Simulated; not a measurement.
**Does Al2ZnSe4 in I-4 form from Al2Se3 and ZnSe?**

Plane-wave DFT with scalar-relativistic PAW potentials, cutoff 420 eV, Γ-centred meshes chosen by cell and gap, Gaussian smearing with energies taken to zero width. Every cell was relaxed (cell and atoms) in a run of its own, within the symmetry of its start. Functional: PBE.

The ternary relaxed to I-4, 7 atoms in the computed cell, a = 5.626 Å, c = 10.988 Å; sites (symmetry × multiplicity) Al -4.. × 2 + -4.. × 2, Zn -4.. × 2, Se 1 × 8.

Total energies hold large constants for each element; a whole number of eV per atom of each element is taken off below, which cancels in a balanced reaction.

```tsv
compound	lowest structure computed	structures tried	V (Å³/atom)	gap on mesh (eV)	E (eV per formula unit, common shift removed)
Al2ZnSe4	I-4	1	24.84	2.15	-5.1913
Al2Se3	Cc	5	26.02	1.80	-3.4679
ZnSe	F-43m	2	23.54	1.15	-1.5364
```

Question: Balance the reaction and work out its energy at 0 K.

Answer: The balance is Al2Se3 + ZnSe → Al2ZnSe4. ΔE = -0.187 eV per formula unit, -27 meV/atom, and the volume changes by -1.9 %. The ternary lies below these binaries, so it can form from them; whether it is stable also hangs on other ternaries and on other oxidation states, which this balance leaves out. Against the elements it is bound by 0.83 eV/atom, 31 times the size of this reaction energy: most of the binding is already in the binaries, and stability is decided by the small rest. A lower form of a binary that wasn't tried would raise the value, and a lower form of the ternary would lower it.

Timing: 6 timed runs behind this took 1.9 s to 2.9 min of wall time each (median 12 s), on 1 to 4 threads of various AMD EPYC and Arm Neoverse processors (where recorded). Launch command of the longest: `dft run input.yaml --threads 2 --pin off --max-ram 5120MiB --backend cpu --events-out ev --progress --plain --runs-dir out`. Some hosts were shared, so the times are rough. The program was a development build.
